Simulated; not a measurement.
The system is HfTe2.

```
CELL_PARAMETERS angstrom
3.99240 0.00000 0.00000
-1.99620 3.45752 0.00000
0.00000 0.00000 7.03236
ATOMIC_POSITIONS crystal
Hf 0.00000 0.00000 0.00000
Te 0.66667 0.33333 0.75270
Te 0.33333 0.66667 0.24730
```

The cell is a database's computed one.

A run of the program on this cell left the log below. Logs are shortened: lines on timing, memory, paths and dates and some standing lists are left out, and cuts for length are marked.

```text
Warning: RAYON_NUM_THREADS=2 ignored (pool sized by the plan → 2); use --threads N
Hf: projections on atomic orbitals take those of the free atom 1s2 2s2 2p6 3s2 3p6 3d10 4s2 4p6 4d10 4f14 5s2 5p6 5d2 6s2, of charge +0.00 (hamiltonian.pseudopotentials.projection_atoms)
Te: projections on atomic orbitals take those of the free atom 1s2 2s2 2p6 3s2 3p6 3d10 4s2 4p6 4d10 5s2 5p4, of charge +0.00 (hamiltonian.pseudopotentials.projection_atoms)
LAPW: plane waves up to 7.706 Å⁻¹, error target 2.0e-3 eV per atom; small_component_spin mean_spin; Te in spheres of 1.407 Å, 24 of its electrons in bands, Dirac shells []; Hf in spheres of 1.480 Å, 36 of its electrons in bands, Dirac shells [] (how accurate: hamiltonian.pseudopotentials.lapw.basis_error, Limitations)
Engine: dft, x86_64-unknown-linux-gnu
Pseudopotentials: kind: all_electron
Pseudopotential: Hf, LAPW, valence charge 36, lapw/all_electron/scalar/gaussian/Hf, Koelling and Harmon's equation, gaussian nucleus
Pseudopotential: Te, LAPW, valence charge 24, lapw/all_electron/scalar/gaussian/Te, Koelling and Harmon's equation, gaussian nucleus
Functional definition: PBEsol
  exchange = pbesol_x
  correlation = pbesol_c
Crystal: 3 atoms, lattice volume = 97.073 Å³
[... 44 lines left out ...]
--- Forces (eV/Å), atoms counted from 1 ---
  atom   1  Hf    -0.00000000     0.00000000     0.00000000
  atom   2  Te     0.00000000    -0.00000000    -0.11391050
  atom   3  Te    -0.00000000     0.00000000     0.11391050
  max |Σ_I F_I| component: 4.16e-17 eV/Å
--- Stress (GPa, compression-positive) ---
       -0.381665      -0.000000      -0.000000
       -0.000000      -0.381665       0.000000
       -0.000000       0.000000      -0.163313
  P = ⅓ Tr σ = -0.3089 GPa (-3.089 kbar)
--- Band table (eV; the first three rows and the last of 35) ---
  k-point 0: bands = ["-191.0427", "-191.0427", "-191.0353", "-191.0051", "-191.0051", "-147.0712", "-147.0712", "-97.1815", "-97.1815", "-97.1813", "-97.1813", "-97.1679", "-97.1676", "-51.7378", "-24.6492", "-24.6492", "-24.6447", "-24.6447", "-24.6290", "-24.6290", "-24.6283", "-24.6283", "-24.6211", "-24.6207", "-20.3265", "-20.3194", "-20.3194", "-1.7465", "-1.7215", "-1.7193", "-1.7092", "-1.7092", "-1.6994", "-1.6994", "-0.5292", "0.7961", "6.6800", "9.4035", "9.4035", "11.3684", "11.8942", "11.8942", "12.6947", "12.7195", "12.7195", "15.5561", "15.5616", "15.5616", "15.8197", "18.7701", "18.7701"]
  k-point 1: bands = ["-191.0427", "-191.0427", "-191.0353", "-191.0051", "-191.0051", "-147.0712", "-147.0712", "-97.1815", "-97.1815", "-97.1813", "-97.1813", "-97.1679", "-97.1676", "-51.7376", "-24.6494", "-24.6494", "-24.6445", "-24.6445", "-24.6290", "-24.6290", "-24.6283", "-24.6283", "-24.6211", "-24.6207", "-20.3265", "-20.3194", "-20.3194", "-1.7466", "-1.7215", "-1.7196", "-1.7092", "-1.7092", "-1.6994", "-1.6994", "-0.4502", "0.6532", "7.0868", "9.4199", "9.4199", "10.3552", "11.8292", "11.8292", "12.7141", "12.7141", "13.0157", "15.7121", "15.7121", "15.8874", "16.4425", "18.7808", "18.7808"]
  k-point 2: bands = ["-191.0427", "-191.0427", "-191.0353", "-191.0051", "-191.0051", "-147.0712", "-147.0712", "-97.1815", "-97.1815", "-97.1813", "-97.1813", "-97.1679", "-97.1676", "-51.7374", "-24.6497", "-24.6497", "-24.6443", "-24.6443", "-24.6289", "-24.6289", "-24.6284", "-24.6284", "-24.6211", "-24.6206", "-20.3265", "-20.3194", "-20.3194", "-1.7466", "-1.7215", "-1.7199", "-1.7092", "-1.7092", "-1.6994", "-1.6994", "-0.3484", "0.4905", "7.7112", "9.3744", "9.4368", "9.4368", "11.7662", "11.7662", "12.7083", "12.7083", "13.1338", "15.8734", "15.8734", "16.0177", "17.4977", "18.7511", "18.7511"]
  k-point 34: bands = ["-191.0427", "-191.0427", "-191.0353", "-191.0051", "-191.0051", "-147.0706", "-147.0701", "-97.1815", "-97.1814", "-97.1812", "-97.1812", "-97.1678", "-97.1677", "-51.7367", "-24.6493", "-24.6456", "-24.6441", "-24.6430", "-24.6297", "-24.6296", "-24.6285", "-24.6280", "-24.6184", "-24.6181", "-20.3731", "-20.3541", "-20.3037", "-1.7397", "-1.7310", "-1.7119", "-1.7106", "-1.7074", "-1.7015", "-1.6998", "1.0391", "1.1308", "7.1069", "7.8048", "8.2504", "8.8906", "9.4854", "9.7212", "13.0024", "13.7425", "13.8716", "15.2009", "16.0871", "16.8882", "17.0473", "18.0320", "18.4580"]
Occupation matrices written to <dir>
--- Occupation matrices: 1 shell (run DFT+U table (ortho-atomic); ε = 1.32e-2) ---
  Hf0 d_5D: site group D3d (-3m)
  Hf0 d_5D -      Tr n = 1.3765  λ = 0.180 0.194 0.194 0.404 0.404  [z2 1.00 (T2g 1.00) A1g(1.00) | 2× x2-y2 0.36 (T2g 1.00) Eg(1.00) | 2× xz 0.36 (Eg 1.00) Eg(1.00)]
  Tr n, λ and their labels are of the run-group-symmetrised matrices; stabiliser: 24 of 24 elements of G0×{1,Θ} (closed), max defect 1.0e-15 at τ = 2.8e-3
```

Question: What input gives this log?

Answer: Density of states with PBEsol+U, no spin polarisation. The files as run (others can give the same):

input.yaml
```yaml
crystal:
  lattice:
    - [3.9924001523, 0.0, 0.0]
    - [-1.9962000762, 3.457519954, 0.0]
    - [0.0, 0.0, 7.03236271]
  atoms:
    - { symbol: Hf, position: [0.0, 0.0, 0.0] }
    - { symbol: Te, position: [0.6666666667, 0.3333333333, 0.75269935] }
    - { symbol: Te, position: [0.3333333333, 0.6666666667, 0.24730065] }
kpoints:
  mp_grid: { grid: [8, 8, 4] }
scf:
  occupations: { method: fermi_dirac, width: 0.05 }
hamiltonian:
  xc: pbesol
  pseudopotentials: { kind: all_electron, lapw: { basis_error: 0.002 } }
  hubbard:
    sites: [{ species: Hf, l: d, u_eff: 2 }]
    double_counting: fll
    projectors: ortho-atomic
output:
  forces: true
  stress: true
  eigenvalues: true
  dos: { projected: false, de: 0.1, e_range: [-20, 10] }
  hubbard: {}
```

Potentials or basis: all-electron LAPW, scalar-relativistic.
Command:
```bash
$ dft run input.yaml --threads 2 --pin off --max-ram 8192MiB --backend cpu --events-out ev --progress --plain --runs-dir out
```

Caveat: this functional lacks dispersion, which binds the layers, so the pressure and a relaxed spacing across them are unreliable; U without spin polarisation on a metal has little footing; the U is typed as a test and isn't derived for this compound.

The run behind this (3 atoms in its input) took 38 s of wall time on 2 threads of Intel Xeon at 2.5 GHz (Skylake/Cascade Lake), with a peak memory of 0.56 GiB. The host was shared, so the time is rough. The program was a development build.
